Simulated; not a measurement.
KCaF3:

```
Ca K F
1.0
     4.48173    0.00000    0.00000
     0.00000    4.48173    0.00000
     0.00000    0.00000    4.48173
Ca K F
1 1 3
Direct
  0.00000 0.00000 0.00000
  0.50000 0.50000 0.50000
  0.50000 0.00000 0.00000
  0.00000 0.00000 0.50000
  0.00000 0.50000 0.00000
```

The cell comes from a database or a generator and needn't be the stable form of this composition.

```yaml
Program: an electronic-structure code
Task: relaxation of cell and atoms
Functional: PBEsol
Potentials_or_basis: built-in PAW
Cutoff: "420 eV (not typed: the program's choice for these potentials)"
k_mesh: 6 × 6 × 6
Occupations: fermi-dirac, width 0.05 eV
Spin: no spin polarisation
```

At the start: volume 18.00 Å³/atom.

Task: Where does the relaxation end?

Result: It ends after 6 steps and the volume is 17.12 Å³/atom (-4.9 %); space group Pm-3m (No. 221, to 0.05 Å).

The path:
```csv
step,energy change (eV),largest force (eV/Å),volume (Å³)
1,0.0000,0.0000,90.02
2,-0.0389,0.0000,86.68
3,-0.0421,0.0000,85.90
4,-0.0342,0.0000,85.90
5,-0.0351,0.0000,85.62
6,-0.0342,0.0000,85.62
```

Final structure:
```xyz
5
Lattice="4.4074 0.0000 0.0000 0.0000 4.4074 0.0000 0.0000 0.0000 4.4074" Properties=species:S:1:pos:R:3 pbc="T T T"
Ca    0.0000    0.0000    0.0000
K     2.2037    2.2037    2.2037
F     2.2037    0.0000    0.0000
F     0.0000    0.0000    2.2037
F     0.0000    2.2037    0.0000
```

Caveat: the plane-wave basis is chosen anew once the cell has moved, so the energies of steps on either side of that aren't comparable; the pressure holds a Pulay correction of +0.4 GPa for the finite cutoff; the PAW data sets come from PBE, with cores solved anew for the run's functional, which leaves a small shift of forces and pressure.

The PBEsol cell relaxation behind this (5 atoms in its input) needed 5.9 s (wall time) on 2 threads of Intel Xeon Platinum 8488C (Sapphire Rapids), with a peak memory of 0.44 GiB. Launch command: `dft run input.yaml --threads 2 --pin off --max-ram 5632MiB --backend cpu --events-out ev --progress --plain --runs-dir out`. The host was shared with other jobs. The program was a development build.
